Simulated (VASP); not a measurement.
# MgS3 (Pmm2) in VASP: equation of state

How stiff is MgS3 in PBEsol, and what volume does it want? The cell is scaled to several volumes.

All numbers are computed with VASP 6.6.1; they aren't measurements. Logs are shortened: lines on timing, memory, paths and dates and some standing lists are left out, and cuts for length are marked.

**1. Starting point**

It takes space group Pmm2 (No. 25, orthorhombic). The conventional cell has a = 4.231 Å, b = 4.830 Å, c = 3.664 Å, α = 90.00°, β = 90.00°, γ = 90.00°. S (site symmetry mm2) has 2 S at 2.44 Å and 2 Mg at 2.69 Å as nearest neighbours. Around S (site symmetry mm2) lie 2 S at 2.25 Å and 2 Mg at 2.56 Å. S (site symmetry mm2) is surrounded by 4 S at 2.25 to 2.44 Å. Mg (site symmetry mm2) is surrounded by 6 S at 2.56 to 2.91 Å.

The cell comes from a database or a generator and needn't be the stable form of this composition.

**2. Equation of state, PBEsol, 17.60 Å³/atom (volume scaled by 0.94)**

Contents of INCAR:

```
PREC = Accurate
ENCUT = 520
EDIFF = 1E-7
ISMEAR = -1
SIGMA = 0.05
LREAL = F
LASPH = T
NELM = 100
ALGO = Normal
ISIF = 2
LWAVE = F
LCHARG = F
GGA = PS
NBANDS = 18
```

Contents of KPOINTS:

```
regular mesh
0
Gamma
  6 6 7
```

Contents of POSCAR:

```
MgS3
1.0
    4.1442703562      0.0000000000      0.0000000000
    0.0000000000      4.7318374381      0.0000000000
    0.0000000000      0.0000000000      3.5896295831
S Mg
3 1
Direct
    0.5000000000      0.5000000000      0.6547202200
    0.0000000000      0.0000000000      0.3452517700
    0.5000000000      0.0000000000      0.5568638200
    0.0000000000      0.5000000000      0.1098351900
```

Potentials or basis: VASP PAW PBE potentials, release 64 (S, Mg).

Run with:

```sh
$ cat potpaw_PBE.64/S/POTCAR potpaw_PBE.64/Mg/POTCAR > POTCAR
$ mpirun -np 1 vasp_std > vasp.out
```

OUTCAR:

```text
PREC = Accurate
   ENCUT = 520
   EDIFF = 1E-7
   ISMEAR = -1
   LREAL = F
   LASPH = T
   NELM = 100
   ISIF = 2
   GGA = PS

 Found     64 irreducible k-points:

 Following reciprocal coordinates:
            Coordinates               Weight
  0.000000  0.000000  0.000000      1.000000
  0.166667  0.000000  0.000000      2.000000
  0.333333  0.000000  0.000000      2.000000
  0.500000  0.000000  0.000000      1.000000
  0.000000  0.166667  0.000000      2.000000
  0.166667  0.166667  0.000000      4.000000
   k-points           NKPTS =     64   k-points in BZ     NKDIM =     64   number of bands    NBANDS=     18
   number of dos      NEDOS =    301   number of ions     NIONS =      4
   total plane-waves  NPLWV =  32256
   dimension x,y,z NGX =    32 NGY =   36 NGZ =   28
   dimension x,y,z NGXF=    64 NGYF=   72 NGZF=   56
   ions per type =               3   1
   NGX,Y,Z   is equivalent  to a cutoff of  12.84, 12.65, 12.97 a.u.
   NGXF,Y,Z  is equivalent  to a cutoff of  25.67, 25.30, 25.94 a.u.
 SYSTEM =  unknown system
   PREC   = accura    normal or accurate (medium, high low for compatibility)
   ISTART =      0    job   : 0-new  1-cont  2-samecut
   ICHARG =      2    charge: 1-file 2-atom 10-const
   ISPIN  =      1    spin polarized calculation?
   LNONCOLLINEAR =      F non collinear calculations
   LSORBIT =      F    spin-orbit coupling
   LASPH  =      T    aspherical Exc in radial PAW
   ENCUT  =  520.0 eV  38.22 Ry    6.18 a.u.   7.71  8.80  6.67*2*pi/ulx,y,z
   NELM   =    100;   NELMIN=  2; NELMDL= -5     # of ELM steps
   EDIFF  = 0.1E-06   stopping-criterion for ELM
   LREAL  =      F    real-space projection
   EDIFFG = 0.1E-05   stopping-criterion for IOM
   NSW    =      0    number of steps for IOM
   IBRION =     -1    ionic relax: 0-MD 1-quasi-New 2-CG
   NFREE  =      0    steps in history (QN), initial steepest desc. (CG)
   ISIF   =      2    stress and relaxation
   ISYM   =      2    0-nonsym 1-usesym 2-fastsym
   POTIM  = 0.5000    time-step for ionic-motion
   TEBEG  =    0.0;   TEEND  =   0.0 temperature during run
   PSTRESS=    0.0 pullay stress
   NELECT =      20.0000    total number of electrons
   NUPDOWN=      -1.0000    fix difference up-down
   EMIN   =  10.00;   EMAX   =-10.00  energy-range for DOS
   EFERMI =   0.00;   METHOD = LEGACY
   ISMEAR =    -1;   SIGMA  =   0.05  broadening in eV -4-tet -1-fermi 0-gaus
   EFERMI_NEDOS =   21; number of points for ismear=-14 and -15
   IALGO  =     38    algorithm
   IMIX   =      4    mixing-type and parameters
     AMIX     =   0.40;   BMIX     =  1.00
     AMIX_MAG =   1.60;   BMIX_MAG =  1.00
  volume/ion in A,a.u.               =      17.60       118.76
  Fermi-wavevector in a.u.,A,eV,Ry     =   1.076240  2.033798 15.759516  1.158292
  Thomas-Fermi vector in A             =   2.212119
   LORBIT       =      0    0 simple, 1 ext, 2 COOP (PROOUT), +10 PAW based schemes
   GGA     = PS    functional components
   LHFCALC =     F    Hartree Fock is set to
   AEXX    =    0.0000 exact exchange contribution
   IVDW    =     0    specifies the selected vdW correction
   LEPSILON=     F    determine dielectric tensor
   LRPA    =     F    only Hartree local field effects (RPA)
 non-spin polarized calculation
  energy-cutoff  :      520.00
  volume of cell :       70.39
 maximum number of plane-waves:      1928
 NGX is ok and might be reduce to    32
   NGX = 15   NGY = 17   NGZ = 13

 number of electron      20.0000003 magnetization

 Free energy of the ion-electron system (eV)
  ---------------------------------------------------
  ext. energy  EPLUGINS =         0.00000000
  ---------------------------------------------------
  free energy    TOTEN  =       -16.95239346 eV

  energy without entropy =      -16.95239342  energy(sigma->0) =      -16.95239344

 E-fermi :   6.3171     XC(G=0): -10.1285

 val. band max:        5.6038558863   @ k =   0.3333   0.0000   0.0000
 cond. band min:       7.1247459965   @ k =   0.5000   0.3333   0.1429
 fundamental gap:      1.5208901102
 Fermi energy:         6.3171365562

 k-point     1 :       0.0000    0.0000    0.0000
  band No.  band energies     occupation
      1     -10.9180      2.00000
      2      -6.7921      2.00000
      3      -3.7219      2.00000
      4      -1.9232      2.00000
      5      -1.8622      2.00000
      6       2.8458      2.00000
      7       3.2308      2.00000
      8       3.2673      2.00000
      9       3.6407      2.00000
     10       5.3835      2.00000
     11       7.1943      0.00000
     12       9.9007      0.00000
     13       9.9334      0.00000
     14      10.1105      0.00000
     15      10.9125      0.00000
     16      12.6413      0.00000
     17      14.1003      0.00000
     18      14.6964      0.00000

 k-point     2 :       0.1667    0.0000    0.0000
  band No.  band energies     occupation
      1     -10.7273      2.00000
      2      -6.9643      2.00000
      3      -4.7314      2.00000
      4      -1.7304      2.00000
      5      -0.5942      2.00000
      6       2.5497      2.00000
      7       2.8421      2.00000
      8       2.9751      2.00000
      9       3.9340      2.00000
     10       5.2480      2.00000
     11       8.0652      0.00000
     12       9.3888      0.00000
     13       9.7153      0.00000
     14      10.9480      0.00000
     15      11.0784      0.00000
     16      12.5375      0.00000
     17      14.1351      0.00000
     18      14.3154      0.00000

 k-point     3 :       0.3333    0.0000    0.0000
  band No.  band energies     occupation
      1     -10.1936      2.00000
      2      -7.7228      2.00000
      3      -5.4165      2.00000
      4      -1.4081      2.00000
      5       0.9647      2.00000
      6       1.7224      2.00000
      7       2.0230      2.00000
      8       3.0004      2.00000
      9       4.4195      2.00000
     10       5.6039      2.00000
     11       8.5438      0.00000
     12       9.7002      0.00000
     13       9.8175      0.00000
     14      10.6553      0.00000
     15      11.8988      0.00000
     16      12.1270      0.00000
     17      13.7721      0.00000
     18      14.1183      0.00000

 k-point     4 :       0.5000    0.0000    0.0000
  band No.  band energies     occupation
      1      -9.6936      2.00000
      2      -8.4226      2.00000
      3      -5.5133      2.00000
      4      -1.1973      2.00000
      5       1.0600      2.00000
      6       1.5960      2.00000
      7       2.3487      2.00000
      8       2.4998      2.00000
      9       4.2811      2.00000
     10       7.3944      0.00000
     11       7.7210      0.00000
     12       9.6865      0.00000
     13       9.9227      0.00000
     14      10.1124      0.00000
     15      11.5253      0.00000
     16      12.8355      0.00000
     17      13.4346      0.00000
     18      13.9338      0.00000

 k-point     5 :       0.0000    0.1667    0.0000
  band No.  band energies     occupation
      1     -10.8192      2.00000
      2      -7.0704      2.00000
      3      -4.0644      2.00000
      4      -1.8763      2.00000
      5      -0.9540      2.00000
      6       2.8865      2.00000
      7       3.0136      2.00000
      8       3.0435      2.00000
      9       3.6953      2.00000
     10       5.1079      2.00000
     11       7.7594      0.00000
     12       9.2760      0.00000
     13       9.8281      0.00000
     14      10.6556      0.00000
     15      10.7269      0.00000
     16      12.4600      0.00000
     17      13.7926      0.00000
     18      14.8435      0.00000

 k-point     6 :       0.1667    0.1667    0.0000
  band No.  band energies     occupation
      1     -10.6256      2.00000
      2      -7.1418      2.00000
      3      -5.0848      2.00000
      4      -1.0698      2.00000
      5      -0.4070      2.00000
      6       1.8222      2.00000
      7       3.1204      2.00000
      8       3.4137      2.00000
      9       3.9637      2.00000
     10       4.9881      2.00000
     11       8.1789      0.00000
     12       9.0731      0.00000
     13       9.4882      0.00000
     14      10.9240      0.00000
     15      11.3508      0.00000
     16      12.5725      0.00000
     17      13.3620      0.00000
     18      14.1737      0.00000

 [... further k-points ...]
[... 5 lines left out ...]
  --------------------------------------------------------------------------------------
  -------------------------------------------------------------------------------------
  Total        1.6600247      1.6325671      0.5349387      0.0000000      0.0000000      0.0000000
  in kB       37.7831006     37.1581510     12.1755071      0.0000000      0.0000000      0.0000000
  external PRESSURE =      29.0389196 kB  Pullay stress =       0.0000000 kB

 VOLUME and BASIS-vectors are now :
 -----------------------------------------------------------------------------
  energy-cutoff  :      520.00
  volume of cell :       70.39
      direct lattice vectors                 reciprocal lattice vectors
     4.144270356  0.000000000  0.000000000     0.241296999  0.000000000  0.000000000
     0.000000000  4.731837438  0.000000000     0.000000000  0.211334395  0.000000000
     0.000000000  0.000000000  3.589629583     0.000000000  0.000000000  0.278580276

 POSITION                                       TOTAL-FORCE (eV/Angst)
 -----------------------------------------------------------------------------------
      2.07214      2.36592      2.35020         0.000000      0.000000     -0.043404
      0.00000      0.00000      1.23933         0.000000      0.000000     -0.047964
      2.07214      0.00000      1.99893         0.000000      0.000000      0.185321
      0.00000      2.36592      0.39427         0.000000      0.000000     -0.093953
 -----------------------------------------------------------------------------------
    total drift:                                0.000000      0.000000      0.000149

  FREE ENERGIE OF THE ION-ELECTRON SYSTEM (eV)
  ---------------------------------------------------
  free  energy   TOTEN  =       -16.9523934577 eV

  energy  without entropy=      -16.9523934232  energy(sigma->0) =      -16.95239344
```

Run time: 22 s. Hardware: 1 thread of Intel Xeon 6975P-C (Granite Rapids), shared host; peak memory 0.22 GiB.

What came out:

* Free energy: -16.9524 eV
* Pressure: 2.9 GPa
* Largest force: 0.185 eV/Å
* Band gap on the k mesh: none (metal or under the smearing width)

Caveat: the PAW data sets were made with another functional, which shifts forces and pressure a little.

**3. Equation of state, PBEsol, 17.97 Å³/atom (volume scaled by 0.96)**

INCAR is that of step 2.

KPOINTS is that of step 2.

Contents of POSCAR:

```
MgS3
1.0
    4.1734563203      0.0000000000      0.0000000000
    0.0000000000      4.7651613348      0.0000000000
    0.0000000000      0.0000000000      3.6149094976
S Mg
3 1
Direct
    0.5000000000      0.5000000000      0.6547202200
    0.0000000000      0.0000000000      0.3452517700
    0.5000000000      0.0000000000      0.5568638200
    0.0000000000      0.5000000000      0.1098351900
```

Potentials or basis: VASP PAW PBE potentials, release 64 (S, Mg).

Run with:

```sh
$ cat potpaw_PBE.64/S/POTCAR potpaw_PBE.64/Mg/POTCAR > POTCAR
$ mpirun -np 1 vasp_std > vasp.out
```

It took 22 s on 1 thread of Intel Xeon 6975P-C (Granite Rapids), shared host; peak memory 0.22 GiB.

The run converged. Its results:

```
Free energy            : -16.9715 eV
Pressure               : 1.1 GPa
Largest force          : 0.127 eV/Å
Band gap on the k mesh : none (metal or under the smearing width)
```

Caveat: the PAW data sets were made with another functional, which shifts forces and pressure a little.

**4. Equation of state, PBEsol, 18.35 Å³/atom (volume scaled by 0.98)**

INCAR is that of step 3.

KPOINTS is that of step 3.

Contents of POSCAR:

```
MgS3
1.0
    4.2022396873      0.0000000000      0.0000000000
    0.0000000000      4.7980255550      0.0000000000
    0.0000000000      0.0000000000      3.6398406957
S Mg
3 1
Direct
    0.5000000000      0.5000000000      0.6547202200
    0.0000000000      0.0000000000      0.3452517700
    0.5000000000      0.0000000000      0.5568638200
    0.0000000000      0.5000000000      0.1098351900
```

Run with:

```sh
$ cat potpaw_PBE.64/S/POTCAR potpaw_PBE.64/Mg/POTCAR > POTCAR
$ mpirun -np 1 vasp_std > vasp.out
```

Wall time 22 s (1 thread of Intel Xeon 6975P-C (Granite Rapids), shared host); peak memory 0.22 GiB.

Results (log left out):

* Free energy: -16.9750 eV
* Pressure: -0.5 GPa
* Largest force: 0.073 eV/Å
* Band gap on the k mesh: none (metal or under the smearing width)

Caveat: the PAW data sets were made with another functional, which shifts forces and pressure a little.

**5. Equation of state, PBEsol, 19.10 Å³/atom (volume scaled by 1.02)**

INCAR is that of step 4.

KPOINTS is that of step 4.

Contents of POSCAR:

```
MgS3
1.0
    4.2586523206      0.0000000000      0.0000000000
    0.0000000000      4.8624362685      0.0000000000
    0.0000000000      0.0000000000      3.6887034484
S Mg
3 1
Direct
    0.5000000000      0.5000000000      0.6547202200
    0.0000000000      0.0000000000      0.3452517700
    0.5000000000      0.0000000000      0.5568638200
    0.0000000000      0.5000000000      0.1098351900
```

Run with:

```sh
$ cat potpaw_PBE.64/S/POTCAR potpaw_PBE.64/Mg/POTCAR > POTCAR
$ mpirun -np 1 vasp_std > vasp.out
```

Run time: 22 s. Hardware: 1 thread of Intel Xeon 6975P-C (Granite Rapids), shared host; peak memory 0.21 GiB.

It converged, with:

| Property | Result |
| --- | --- |
| Free energy | -16.9407 eV |
| Pressure | -3.2 GPa |
| Largest force | 0.068 eV/Å |
| Band gap on the k mesh | none (metal or under the smearing width) |

Caveat: the PAW data sets were made with another functional, which shifts forces and pressure a little.

**6. Equation of state, PBEsol, 19.47 Å³/atom (volume scaled by 1.04)**

INCAR is that of step 5.

KPOINTS is that of step 5.

Contents of POSCAR:

```
MgS3
1.0
    4.2863066820      0.0000000000      0.0000000000
    0.0000000000      4.8940114147      0.0000000000
    0.0000000000      0.0000000000      3.7126567394
S Mg
3 1
Direct
    0.5000000000      0.5000000000      0.6547202200
    0.0000000000      0.0000000000      0.3452517700
    0.5000000000      0.0000000000      0.5568638200
    0.0000000000      0.5000000000      0.1098351900
```

Potentials or basis: VASP PAW PBE potentials, release 64 (S, Mg).

Run with:

```sh
$ cat potpaw_PBE.64/S/POTCAR potpaw_PBE.64/Mg/POTCAR > POTCAR
$ mpirun -np 1 vasp_std > vasp.out
```

It took 24 s on 1 thread of Intel Xeon 6975P-C (Granite Rapids), shared host; peak memory 0.22 GiB.

The run converged. Its results:

```yaml
Free_energy: -16.9056 eV
Pressure: -4.4 GPa
Largest_force: 0.092 eV/Å
Band_gap_on_the_k_mesh: none (metal or under the smearing width)
```

Caveat: the PAW data sets were made with another functional, which shifts forces and pressure a little.

**7. Equation of state, PBEsol, 19.84 Å³/atom (volume scaled by 1.06)**

INCAR is that of step 6.

KPOINTS is that of step 6.

Contents of POSCAR:

```
MgS3
1.0
    4.3136087346      0.0000000000      0.0000000000
    0.0000000000      4.9251843024      0.0000000000
    0.0000000000      0.0000000000      3.7363048721
S Mg
3 1
Direct
    0.5000000000      0.5000000000      0.6547202200
    0.0000000000      0.0000000000      0.3452517700
    0.5000000000      0.0000000000      0.5568638200
    0.0000000000      0.5000000000      0.1098351900
```

Run with:

```sh
$ cat potpaw_PBE.64/S/POTCAR potpaw_PBE.64/Mg/POTCAR > POTCAR
$ mpirun -np 1 vasp_std > vasp.out
```

Run time: 27 s. Hardware: 1 thread of Intel Xeon 6975P-C (Granite Rapids), shared host; peak memory 0.22 GiB.

Results (log left out):

```yaml
Free_energy: -16.8603 eV
Pressure: -5.4 GPa
Largest_force: 0.114 eV/Å
Band_gap_on_the_k_mesh: none (metal or under the smearing width)
```

Caveat: the PAW data sets were made with another functional, which shifts forces and pressure a little.

**8. Equation of state, PBEsol**

This step only gathers the single runs of the series.

Results:

* Equilibrium volume: 18.24 Å³/atom
* Bulk modulus at fixed shape and positions: 76 GPa
* Pressure derivative of the bulk modulus: 4.1

Energy against volume, from the lowest point:
```tsv
volume (Å³/atom)	energy (meV/atom)
17.598	5.64
17.973	0.85
18.347	0.00
18.721	2.69
19.096	8.57
19.470	17.33
19.845	28.67
```

Caveat: the cell was scaled at fixed shape and fractional positions, which overstates the stiffness of a crystal with free parameters, most of all of layers and chains; the PAW data sets were made with another functional, which shifts forces and pressure a little.
